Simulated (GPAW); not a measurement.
Cr:

```xyz
2
Lattice="2.7140 0.0000 0.0000 -1.3570 2.3504 0.0000 0.0000 0.0000 4.4100" Properties=species:S:1:pos:R:3 pbc="T T T"
Cr    1.3570    0.7835    3.3075
Cr    0.0000    1.5669    1.1025
```

This isn't the form of Cr at room conditions, which is bcc.

Base run:

| Quantity | Value |
| --- | --- |
| Program | GPAW 26.7.0 |
| Functional | PBEsol |
| Potentials or basis | PAW data sets generated in the run's folder for this functional |
| Cutoff | 600 eV |
| Basis | pw |
| k mesh | 10 × 10 × 5 |
| Occupations | fermi-dirac, width 0.05 eV |
| Spin | collinear spin, ferromagnetic start |
| Starting moments | [3.0, 3.0] μB |
| Hubbard terms | Cr d U = 3 eV |

Its results: pressure 37.2 GPa; net moment 8.28 μB per cell; site moments Cr +3.59 μB.

Question: The run is repeated on the same cell with these changes: hubbard terms from Cr d U = 3 eV to Cr d U = 6 eV. What comes out?

Answer: Pressure 53.0 GPa; net moment 9.47 μB per cell; site moments Cr +4.06 μB.

Caveats: the pressure on the cell as given is tens of GPa; the U is typed as a test and isn't derived for this compound.

Timing: of two timed runs behind this (PBEsol+U band structure; inputs of 2 atoms), the shorter needed 48 s of wall time and the longer 65 s, on one thread of AMD EPYC 7R43 (Zen 3). The hosts were shared with other jobs.
